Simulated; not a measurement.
# MnAu (P4/mmm): moments, gap and shell filling against U

Geometry: a structure from the Materials Project; nothing is relaxed.

Settings: PBE, 10×10×10 k mesh, Fermi–Dirac smearing of 0.03 eV. PAW means the program on its default frozen-core files; LAPW is all-electron LAPW. Site moments are integrated in spheres about the atoms, whose radii differ between the methods.

The first input and its command:

```yaml
crystal:
  lattice:
    - [3.188725, 0.0, 0.0]
    - [0.0, 3.188725, 0.0]
    - [0.0, 0.0, 3.309863]
  atoms:
    - { symbol: Mn, position: [0.5, 0.5, 0.5], spin: 4.0 }
    - { symbol: Au, position: [0.0, 0.0, 0.0] }
magnetization:
  spin_polarized: true
kpoints:
  mp_grid: { grid: [10, 10, 10] }
scf:
  occupations: { method: fermi_dirac, width: 0.03 }
hamiltonian:
  xc: pbe
  pseudopotentials: { kind: paw }
output:
  forces: true
  stress: true
  eigenvalues: true
  hubbard: { sites: [{ species: Mn, l: d }, { species: Au, l: d }] }
  populations: true
```

Command: `dft run input.yaml --threads 1 --pin off --max-ram 3072MiB --backend cpu --events-out ev --progress --plain --runs-dir out`

The input for «U = 6 eV on Mn d» by LAPW differs from it in these lines, output keys apart:

```diff
-  pseudopotentials: { kind: paw }
+  pseudopotentials: { kind: all_electron, lapw: { basis_error: 0.001 } }
+  hubbard: { sites: [{ species: Mn, l: d, u_eff: 6 }] }
```

U is Dudarev's effective value on Löwdin-orthogonalised free-atom orbitals with fully localised double counting, unless a row says otherwise (a row with U and J takes Liechtenstein's form); the search for lower states is left at its default. Gaps are Kohn–Sham gaps on the k mesh over both spins.

Without U, PAW counts the shell on its file's own orbitals, so that entry can be offset from the others.

| run | largest site moment PAW (μB) | largest site moment LAPW (μB) | gap PAW (eV) | gap LAPW (eV) | Mn d electrons PAW | electrons LAPW | P PAW (GPa) | P LAPW (GPa) |
| --- | --- | --- | --- | --- | --- | --- | --- | --- |
| no U | 4.00 | 4.06 | metal | metal | 5.60 | 5.58 | -1.0 | -1.0 |
| U = 2 eV on Mn d | 4.23 | 4.29 | metal | metal | 5.47 | 5.47 | 3.0 | 3.0 |
| U = 4 eV on Mn d | 4.43 | 4.50 | metal | metal | 5.34 | 5.34 | 7.7 | 7.7 |
| U = 6 eV on Mn d | 4.56 | 4.63 | metal | metal | 5.24 | 5.24 | 11.4 | 11.4 |

Q: Give the eigenvalues of the occupation matrix of Mn1 d for «U = 2 eV on Mn d» by LAPW.

A: Majority spin: 0.98, 0.98, 0.98, 0.99, 0.99. Minority spin: 0.05, 0.05, 0.15, 0.15, 0.15.

Spin–orbit coupling is left out although heavy atoms are present. The magnetic state is the one that this cell and start allow. It needn't be the compound's measured order, which may need a larger cell or be absent.

Timing: 8 timed runs behind this (inputs of 2 atoms) needed 18 s to 2.2 min of wall time each (median 69 s), on one thread of Arm Neoverse V1. The hosts were shared, so the times are rough. The program was a development build.
